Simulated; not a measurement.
¹⁷O NMR of the central transition in AlH3O3

Cell: a Materials Project structure (computed, not necessarily an observed phase).

Space group P-1 (No. 2); a = 5.0396, b = 5.0941, c = 5.3596 Å, α = 105.96°, β = 98.89°, γ = 119.00°.

| site | Wyckoff | site symmetry | x | y | z |
| --- | --- | --- | --- | --- | --- |
| Al | 2i | 1 | 0.1715 | 0.3340 | 0.0022 |
| H3 | 2i | 1 | 0.5860 | 0.9139 | 0.7978 |
| H4 | 2i | 1 | 0.0891 | 0.6309 | 0.4068 |
| H7 | 2i | 1 | 0.6627 | 0.7820 | 0.4141 |
| O9 | 2i | 1 | 0.2261 | 0.0965 | 0.2102 |
| O10 | 2i | 1 | 0.0418 | 0.5243 | 0.7841 |
| O12 | 2i | 1 | 0.4151 | 0.2666 | 0.7844 |

One atom of each set is listed.

Method: Kohn–Sham DFT, PBE, plane waves and PAW, scalar-relativistic, 420 eV cutoff, Γ-centred 6×6×5 k-points, Fermi–Dirac smearing 0.02 eV.

¹⁷O has I = 5/2 and Q = -25.58 mb (Pyykkö 2018); at 16.4 T its Larmor frequency is ν₀ = 94.7 MHz. Only the quadrupole interaction is simulated: positions count from each site's isotropic chemical shift, and J coupling is left out, as are shift anisotropy and dipolar coupling, which fast spinning averages.

Task: Simulate the second-order pattern (fast magic-angle spinning, Gaussian broadening 0.3 kHz) of site O10 (1 H at 0.97 Å, 2 Al at 1.92–1.93 Å).

Result: The calculation gives C_Q = -7.61 MHz and η = 0.41, so ν_Q = 1.14 MHz and the centre of gravity lies at -40.9 ppm (-3.88 kHz).

```tsv
offset (kHz)	height
-9.889	0
-9.567	1
-9.245	8
-8.922	9
-8.600	9
-8.278	9
-7.956	10
-7.633	10
-7.311	14
-6.989	30
-6.667	36
-6.344	40
-6.022	45
-5.700	54
-5.378	86
-5.055	100
-4.733	77
-4.411	70
-4.089	68
-3.766	68
-3.444	71
-3.122	78
-2.799	96
-2.477	98
-2.155	75
-1.833	64
-1.510	58
-1.188	53
-0.866	49
-0.544	34
-0.221	3
0.101	0
```

At O10 V_zz points along its shortest bond, to H (within 6°).

Hardware: 1 thread of Arm Neoverse V1 (aarch64; 8 cores open to the job, memory cap 2.5 GiB, no GPU), a shared host with a load of 0.3 a core. Wall time 30 s, CPU time 30 s, peak memory 0.53 GiB.
